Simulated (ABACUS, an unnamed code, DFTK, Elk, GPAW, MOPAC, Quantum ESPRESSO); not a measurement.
# KI: bulk modulus by level of theory

It takes space group Fm-3m (No. 225, cubic). Conventional cell: a = 7.066 Å, b = 7.066 Å, c = 7.066 Å, α = 90.00°, β = 90.00°, γ = 90.00°. I (site symmetry m-3m) has 6 K at 3.53 Å as nearest neighbours. K (site symmetry m-3m) is surrounded by 6 I at 3.53 Å.

| rung | level | program and potentials | cutoff (eV) | k mesh | smearing | core time | chip | bulk modulus (GPa) | notes |
| --- | --- | --- | --- | --- | --- | --- | --- | --- | --- |
| GGA | PBE | unnamed code, unnamed-code PAW (earlier soft set) | 420 | 7 × 7 × 7 | fermi-dirac 0.05 | 11 s | Intel Xeon | 10.6 | - |
| tight binding or semi-empirical | PM6 | MOPAC, the method's own minimal valence basis | - | 1 × 1 × 1 | none | - | Arm Neoverse N1 | 25.1 | coarse mesh; Γ point of a 3 × 3 × 3 supercell |
| GGA + dispersion | BLYP+D3(zero damping) | GPAW, PAW data sets generated for this functional | 600 | 5 × 5 × 5 | fermi-dirac 0.05 | - | Arm Neoverse V1 | 9.8 | - |
| GGA | PBE | GPAW, GPAW PAW data sets (gpaw-data 1.2.1) | 600 | 5 × 5 × 5 | fermi-dirac 0.05 | - | Arm Neoverse V1 | 10.5 | - |
| GGA | PBEsol | ABACUS, PseudoDojo NC SR 0.5 PBE stringent, plane waves | 1537 | 6 × 6 × 6 | fermi-dirac 0.05 | - | AMD EPYC 9R14 Zen 4 | 12.0 | potentials made for PBE; fit through 4 volumes |
| GGA | PBE | Quantum ESPRESSO, SSSP 1.3 efficiency PBE | 816 | 7 × 7 × 7 | fermi-dirac 0.05 | - | Arm Neoverse V1 | 10.6 | - |
| GGA | PBE | ABACUS, PseudoDojo NC SR 0.4.1 PBE standard, plane waves | 1007 | 7 × 7 × 7 | fermi-dirac 0.05 | - | Intel Xeon Platinum 8488C Sapphire Rapids | 10.6 | - |
| GGA | PBEsol | Elk, all-electron APW+lo, large basis | - | 7 × 7 × 7 | fermi-dirac 0.05 | - | Arm Neoverse V2 | 12.2 | - |
| GGA | PBE | DFTK, PseudoDojo SR PBE 0.4.1 standard (PBE) | 1007 | 7 × 7 × 7 | fermi-dirac 0.05 | - | Intel Xeon 6975P-C Granite Rapids | 10.6 | - |

Times are single runs on shared hosts, so they are rough; meshes, cutoffs and the tasks' sizes weigh on the time. Task: equation of state. All rows: no spin polarisation. Smearing widths are in eV. The cell comes from a database and isn't always the measured one. Meshes differ between rows, which moves values too. Meshes are those of the run's cell of 2 atoms unless a note names another. Runs on faulty files, with rough fits or with known faults for this quantity aren't shown. No row holds spin-orbit coupling.

By rung: GGA 10.5 to 12.2; GGA + dispersion 9.8; tight binding or semi-empirical on coarse meshes 25.1 (GPa).

Quantum ESPRESSO was version 7.5.
